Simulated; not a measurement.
Field gradients at the nuclei in AlPO4

The cell is a Materials Project structure (computed, not necessarily an observed phase), atoms as given.

```
Al P O
1.0
     6.89284    3.97958    4.96212
    -6.89284    3.97958    4.96212
     0.00000   -7.95916    4.96212
Al P O
6 6 24
Direct
  0.66681 0.89940 0.12323
  0.12323 0.66681 0.89940
  0.33319 0.10060 0.87677
  0.89940 0.12323 0.66681
  0.10060 0.87677 0.33319
  0.87677 0.33319 0.10060
  0.11119 0.33361 0.87860
  0.66639 0.12140 0.88881
  0.87860 0.11119 0.33361
  0.12140 0.88881 0.66639
  0.33361 0.87860 0.11119
  0.88881 0.66639 0.12140
  0.85680 0.15277 0.48952
  0.48952 0.85680 0.15277
  0.73334 0.25098 0.98683
  0.24676 0.25619 0.89372
  0.01508 0.03396 0.32333
  0.75324 0.74381 0.10628
  0.74902 0.01317 0.26666
  0.98683 0.73334 0.25098
  0.32333 0.01508 0.03396
  0.03396 0.32333 0.01508
  0.51048 0.14320 0.84723
  0.96604 0.67667 0.98492
  0.10628 0.75324 0.74381
  0.84723 0.51048 0.14320
  0.26666 0.74902 0.01317
  0.89372 0.24676 0.25619
  0.01317 0.26666 0.74902
  0.25619 0.89372 0.24676
  0.67667 0.98492 0.96604
  0.98492 0.96604 0.67667
  0.25098 0.98683 0.73334
  0.15277 0.48952 0.85680
  0.14320 0.84723 0.51048
  0.74381 0.10628 0.75324
```

Atom numbers follow the list; atoms alike are taken as one site, whose name carries the number of the first.

Computed with an electronic-structure code: DFT, r2SCAN, plane waves and PAW, scalar-relativistic, 500 eV cutoff, Γ-centred 3×3×3 k-points, Fermi–Dirac smearing 0.02 eV.

V_zz is the principal component of the electric field gradient with the largest magnitude, η = (V_xx − V_yy)/V_zz and C_Q = eQV_zz/h. Directions are in the Cartesian axes of the cell vectors above, for the atom listed; none is given where the gradient is under 0.02 or η is above 0.95.

| site | first atom | first shell | V_zz (10²¹ V/m²) | η | direction of V_zz (x, y, z) |
| --- | --- | --- | --- | --- | --- |
| Al | 1 | 4 O at 1.73–1.74 Å | -0.83 | 0.90 | 0.84 0.15 0.52 |
| P | 7 | 4 O at 1.52–1.53 Å | -1.01 | 0.84 | 0.86 -0.12 -0.50 |
| O13 | 13 | 1 P at 1.52 Å, 1 Al at 1.73 Å, angle 146° | 10.57 | 0.10 | 0.16 0.80 -0.59 |
| O15 | 15 | 1 P at 1.52 Å, 1 Al at 1.74 Å, angle 149° | 10.47 | 0.09 | -0.16 0.00 0.99 |
| O16 | 16 | 1 P at 1.52 Å, 1 Al at 1.73 Å, angle 150° | 10.64 | 0.10 | 0.99 0.04 0.13 |
| O17 | 17 | 1 P at 1.53 Å, 1 Al at 1.74 Å, angle 149° | 10.40 | 0.06 | 0.99 0.11 0.08 |

At O13, O15, O16 and O17 V_zz points along the shorter of its two bonds, to P (within 8°) in each case.

With these PAW files V_zz is typically within 2 to 3 % of all-electron values, but misses above 10 % occur on Al.

The run behind this (36 atoms in its input) took 2.5 min (wall time) on one thread of Intel Xeon Platinum 8375C (Ice Lake). Command: `dft run input.yaml --threads 1 --pin off --max-ram 2560MiB --backend cpu --events-out ev --progress --plain --runs-dir out`. The host was shared, and the program was a development build.
